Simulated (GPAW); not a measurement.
# Nb3Ru: band structure with LDA

The system is Nb3Ru.

```xyz
4
Lattice="0.0000 3.2319 3.2319 3.2319 0.0000 3.2319 3.2319 3.2319 0.0000" Properties=species:S:1:pos:R:3 pbc="T T T"
Ru    0.0000    0.0000    0.0000
Nb    3.2319    3.2319    3.2319
Nb    4.8478    4.8478    4.8478
Nb    1.6159    1.6159    1.6159
```

The cell comes from a database or a generator and needn't be the stable form of this composition.

```
Program             : GPAW 26.7.0
Task                : band structure
Functional          : LDA
Potentials or basis : the program's PAW data sets (release 1.2.1) made for this functional
Cutoff              : 600 eV
Basis               : pw
k mesh              : 7 × 7 × 7
Occupations         : fermi-dirac, width 0.05 eV
Spin                : no spin polarisation
Maxiter             : 150
Band path           : GXWKGLUWLK,UX
Band points         : 80
```

```json
{
  "Pressure": "-12.9 GPa",
  "Band gap along the path": "none (metal or under the smearing width)"
}
```

Levels at the corners of the path, in eV from the Fermi level:
```csv
point,band 26,band 27,band 28,band 29,band 30,band 31
Γ,-0.35,-0.35,-0.35,0.87,0.87,3.61
X,-0.32,0.34,0.52,0.52,1.20,2.05
W,-0.62,-0.60,-0.60,0.54,1.22,1.22
K,-0.59,-0.49,0.22,0.51,1.08,1.10
Γ,-0.35,-0.35,-0.35,0.87,0.87,3.61
L,-1.60,-1.51,-1.51,1.44,1.44,2.25
U,-0.59,-0.49,0.22,0.51,1.08,1.10
W,-0.62,-0.60,-0.60,0.54,1.22,1.22
L,-1.60,-1.51,-1.51,1.44,1.44,2.25
K,-0.59,-0.49,0.22,0.51,1.08,1.10
U,-0.59,-0.49,0.22,0.51,1.08,1.10
X,-0.32,0.34,0.52,0.52,1.20,2.05
```

Run time: 2.8 min on 1 thread of Arm Neoverse V2, on a shared host, peak memory 0.5 GiB.
